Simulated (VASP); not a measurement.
A run of VASP 6.6.1 is set up as follows.

Contents of POSCAR:

```
MgTe
1.0
    0.0000000000      2.9723952200      2.9723952200
    2.9723952200      0.0000000000      2.9723952200
    2.9723952200      2.9723952200      0.0000000000
Te Mg
1 1
Direct
    0.5000000000      0.5000000000      0.5000000000
    0.0000000000      0.0000000000      0.0000000000
```

Contents of INCAR.step1:

```
SYSTEM = MgTe
  ALGO = Normal
  EDIFF = 1E-5
  ENCUT = 520
  GGA = PE
  ISIF = 2
  ISMEAR = 0
  LASPH = .TRUE.
  LCHARG = .FALSE.
  LREAL = .FALSE.
  LWAVE = .TRUE.
  NBANDS = 11
  NELM = 80
  PREC = Accurate
  SIGMA = 0.02
```

File INCAR.step2:

```
SYSTEM = MgTe
  ALGO = Normal
  EDIFF = 1E-6
  ENCUT = 520
  GGA = PE
  HFSCREEN = 0.2
  ISIF = 2
  ISMEAR = 0
  ISTART = 1
  LASPH = .TRUE.
  LCHARG = .FALSE.
  LHFCALC = .TRUE.
  LREAL = .FALSE.
  LWAVE = .FALSE.
  NBANDS = 11
  NELM = 80
  PREC = Accurate
  PRECFOCK = Fast
  SIGMA = 0.02
```

Contents of KPOINTS:

```
k-points
0
G
  4 4 4
  0 0 0
```

Potentials or basis: VASP PAW PBE potentials, release 64 (Te, Mg).

The run is started by

```bash
$ cat potpaw_PBE.64/Te/POTCAR potpaw_PBE.64/Mg/POTCAR > POTCAR
$ cp INCAR.step1 INCAR
$ mpirun -np 1 vasp_std > vasp.out
$ cp INCAR.step2 INCAR
$ mpirun -np 1 vasp_std > vasp.out
```

Problem. Predict the pressure.

Solution. -0.2 GPa.

Problem. Predict the band gap on the k mesh.

Solution. 1.06 eV, indirect (least direct gap 2.93 eV).

Caveat: the k mesh is coarse (spacing up to 0.46 Å⁻¹), so the values aren't converged, least of all with exact exchange; the PAW data sets were made with another functional, which shifts forces and pressure a little; spin-orbit coupling is left out, which moves the levels of the heavy elements. A k mesh can miss the band edges.

Time and hardware: the HSE06 single point behind this (2 atoms in its input) needed 1.9 min of wall time on one MPI rank of Intel Xeon Platinum 8259CL (Skylake/Cascade Lake). The host was shared with other jobs.
